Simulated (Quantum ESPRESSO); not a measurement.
The system is AlAs.

```
As Al
1.0
     0.00000    2.83040    2.83040
     2.83040    0.00000    2.83040
     2.83040    2.83040    0.00000
As Al
1 1
Direct
  0.75000 0.75000 0.75000
  0.00000 0.00000 0.00000
```

Base run:

| Quantity | Value |
| --- | --- |
| Program | Quantum ESPRESSO 7.5 |
| Functional | PW86PBE |
| Potentials or basis | PseudoDojo 0.4.1 SR PBE standard |
| Cutoff | 1143 eV |
| Density cutoff | 4572 eV |
| k mesh | 8 × 8 × 8 |
| Occupations | fermi-dirac, width 0.05 eV |
| Spin | no spin polarisation |

Its results: band gap on the k mesh 1.57 eV, indirect (least direct gap 2.07 eV); pressure 4.4 GPa.

**Question.** After a change of settings the same cell gave: band gap on the k mesh 2.29 eV, indirect (least direct gap 2.68 eV); pressure 12.2 GPa. Which change was it?
A. functional from PW86PBE to SOGGA
B. functional from PW86PBE to AM05
C. functional from PW86PBE to EV93
D. functional from PW86PBE to HCTH

**Answer.** C.

Caveats: the potentials were made for another functional, which shifts forces and pressure; the potentials were made for a functional far from this one (some runs).

Runs at the PBE level aren't shown here.

Run times: 7 timed runs behind this (inputs of 2 atoms) took 59 to 63 s of wall time each (median 61 s), on one thread of Arm Neoverse V2. Among them: SOGGA band structure, 59 s; AM05 band structure, 60 s; EV93 band structure, 63 s; PW86PBE band structure, 63 s. Each time covers all that its run computed. The hosts were shared with other jobs, which can slow a run.
